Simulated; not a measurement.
A (110) slab of InP₃ (R-3m (No. 166)), 7 planes, outer planes InP (top) and InP (bottom), with 20 atoms (In6P14) in a surface cell of A = 42.203 Å², as cut from the bulk:

```xyz
20
Lattice="5.3996 0.0000 0.0000 0.5754 7.8159 0.0000 0.0000 0.0000 22.4300" Properties=species:S:1:pos:R:3 pbc="T T T"
In    4.0545    1.7720    7.5000
In    1.9206    6.0438    7.5000
P     4.5031    5.5124    7.5000
P     1.4719    2.3034    7.5000
P     1.3859    3.7676    9.1587
P     4.5892    4.0482    9.1587
P     1.6736    7.6755    9.5563
P     4.3015    0.1403    9.5563
In    4.3422    5.6799   11.2150
In    1.6329    2.1359   11.2150
P     4.2154    1.6045   11.2150
P     1.7596    6.2113   11.2150
P     1.6736    7.6755   12.8737
P     4.3015    0.1403   12.8737
P     1.3859    3.7676   13.2713
P     4.5892    4.0482   13.2713
In    4.0545    1.7720   14.9300
In    1.9206    6.0438   14.9300
P     4.5031    5.5124   14.9300
P     1.4719    2.3034   14.9300
```

Method: DFT PBEsol, scalar-relativistic, plane waves, PAW. Cutoff 420 eV; k points 7×5×1 on the computed 20-atom cell (Γ-centred); Gaussian smearing, width 0.10 eV; no spin polarisation.

The relaxed slab holds 4.67 formula units of InP₃ and 1.33 further In. Against those formula units in the bulk and the further In in its standard state it lies 4.890 eV higher. The formation energy of InP₃ from the standard states is -0.413 eV a formula unit (uncorrected, no zero-point or thermal terms).

(1) Over what range can the chemical potential of In vary, and what is the surface energy at both ends?

(2) How does its energy depend on growth conditions?

Answers

(1) In contact with the bulk, μ(In) + 3μ(P) is fixed. With Δμ counted from the standard states, Δμ(In) ≤ 0 keeps elemental In from forming, and Δμ(P) ≤ 0 requires Δμ(In) ≥ ΔH = -0.413 eV. Other compounds of In and P can narrow this range. Then γ, the mean of both faces, = [4.890 eV − 1.33·Δμ(In)]/(2A). At the In-rich end (Δμ = 0): 4.890/(2 × 42.203) × 16.02 = 0.93 J/m². At the In-poor end: (4.890 + 0.551)/(2 × 42.203) × 16.02 = 1.03 J/m².

(2) It carries an excess of In, so its energy falls by 0.25 J/m² for each eV that μ(In) rises: In-rich conditions lower it; whether it appears depends on the other terminations.

Timing: 6 of the runs behind this needed 5.8 s to 13 min of wall time each (median 47 s), on 1 to 2 threads of various AMD EPYC, Arm Neoverse and Intel Xeon processors (where recorded). For example: PBEsol cell relaxation (8 atoms), 23 s on 2 threads; PBEsol single point (2 runs, 8 to 20 atoms), 52 s to 2.7 min each on 2 threads; PBEsol relaxation (20 atoms), 13 min on 2 threads. Launch command of the longest: `dft run input.yaml --threads 2 --pin off --max-ram 5120MiB --backend cpu --events-out ev --progress --plain --runs-dir out`. Each time covers all that its run computed. Some hosts were shared with other jobs. The program was a development build.
